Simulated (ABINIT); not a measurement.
CuO (Tenorite):

```
Cu O
1.0
     2.34185   -1.71130    0.00000
     2.34185    1.71130    0.00000
    -0.85003    0.00000    5.05787
Cu O
2 2
Cartesian
  0.7459 -0.8557 2.5289
  1.1709 0.8557 0.0000
  1.7043 0.2793 3.7934
  2.1293 -0.2793 1.2645
```

Base run:

| Quantity | Value |
| --- | --- |
| Program | ABINIT 10.8.3 (patched build) |
| Functional | PBE |
| Potentials or basis | PseudoDojo NC SR PBE v0.4.1 standard |
| Cutoff | 1252 eV |
| k mesh | 8 × 8 × 4 |
| Occupations | fermi-dirac, width 0.05 eV |
| Spin | no spin polarisation |

Its results: band gap on the k mesh none (metal or under the smearing width); pressure 5.5 GPa; largest force 0.288 eV/Å.

**Question.** The run is repeated on the same cell with these changes: functional from PBE to PBEsol; potentials or basis from PseudoDojo NC SR PBE v0.4.1 standard to PseudoDojo NC SR PBEsol v0.4.1 standard; cutoff from 1252 eV to 1143 eV. What comes out?

**Answer.** Band gap on the k mesh none (metal or under the smearing width); pressure -4.0 GPa; largest force 0.388 eV/Å.

Caveats: the run has no spin polarisation; semilocal functionals often make such compounds metallic where correlation or magnetic order opens a gap, which also shifts bond lengths.

Wall times with 4 atoms in the input: PBE single point, 1.7 min on 4 MPI ranks; PBEsol single point, 5.5 min on one thread. They ran on Arm Neoverse V1. Launch command of the longer: `abinit run.abi > log 2>&1`. This isn't a like-for-like benchmark. The hosts were shared with other jobs.
